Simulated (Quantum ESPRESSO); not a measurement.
Sc3InC:

```
In Sc C
1.0
     4.55062    0.00000    0.00000
     0.00000    4.55062    0.00000
     0.00000    0.00000    4.55062
In Sc C
1 3 1
Direct
  0.00000 0.00000 0.00000
  0.50000 0.50000 0.00000
  0.00000 0.50000 0.50000
  0.50000 0.00000 0.50000
  0.50000 0.50000 0.50000
```

The cell comes from a database or a generator and needn't be the stable form of this composition.

* Program: Quantum ESPRESSO 7.5
* Task: single point
* Functional: PBE
* Potentials or basis: SSSP 1.3 efficiency PBE
* Cutoff: 816 eV
* Density cutoff: 5987 eV
* k mesh: 6 × 6 × 6
* Occupations: fermi-dirac, width 0.05 eV
* Spin: no spin polarisation

On this cell: pressure 0.3 GPa; largest force zero by symmetry; band gap on the k mesh none (metal or under the smearing width).

The same run follows on a disturbed copy (atoms moved at random, drawn with an rms of 0.05 Å):

```
CELL_PARAMETERS angstrom
4.55062 0.00000 0.00000
0.00000 4.55062 0.00000
0.00000 0.00000 4.55062
ATOMIC_POSITIONS crystal
In 0.00268 0.99776 0.00571
Sc 0.49487 0.49478 0.98797
Sc 0.00301 0.51426 0.49643
Sc 0.50305 0.99356 0.49086
C 0.48556 0.49437 0.50204
```

**Question.** What does the disturbed cell give?

**Answer.** The energy (extrapolated to zero smearing) moves by +13.3 meV/atom; pressure 0.5 GPa; largest force 0.669 eV/Å; band gap on the k mesh none (metal or under the smearing width).

Forces in eV/Å, atoms in the order of the input:
```
In  -0.126  0.071 -0.224
Sc   0.102  0.000  0.437
Sc  -0.417 -0.522 -0.010
Sc  -0.119  0.316  0.137
C    0.561  0.136 -0.339
```

Stress tensor (GPa, compression positive):
```
 0.77 -0.03  0.07
-0.03  0.26 -0.11
 0.07 -0.11  0.61
```

Cost: of two timed runs behind this (PBE single point; inputs of 5 atoms), the shorter took 2.3 min of wall time and the longer 10 min, on one thread of Arm Neoverse V1. Launch command of the longer: `OMP_NUM_THREADS=1 pw.x -in pw.in > pw.out`. The hosts were shared, so the times are rough.
